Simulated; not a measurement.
Theory: DFT PBE, scalar-relativistic, plane waves, PAW.

Settings: cutoff 420 eV, Γ-centred mesh 12×12×12 on the computed 4-atom cell, Gaussian smearing of 0.10 eV; no spin polarisation.

Structure with the computed forces (eV/Å) in the last three columns:

```xyz
4
Lattice="1.8298 1.0565 9.7743 -1.8298 1.0565 9.7743 0.0000 -2.1129 9.7743" Properties=species:S:1:pos:R:3:forces:R:3 pbc="T T T" pressure_GPa=-0.50
Y     0.0000    0.0000    6.4006    0.0000    0.0000   -0.1310
Y     0.0000    0.0000   22.9973    0.0000    0.0000   -0.6390
Cl    0.0000    0.0000   11.2756    0.0000    0.0000    0.9750
Cl    0.0000    0.0000   17.9723    0.0000    0.0000   -0.2050
```

Stress tensor (GPa, compression positive):

```
 0.85  0.00  0.00
 0.00  0.85  0.00
 0.00  0.00 -3.19
```

The cell holds layers, and where no dispersion correction was added their binding is poorly described.

Cost: 1 run of about 1.1 core-minutes, on Arm Neoverse N1 (shared hosts).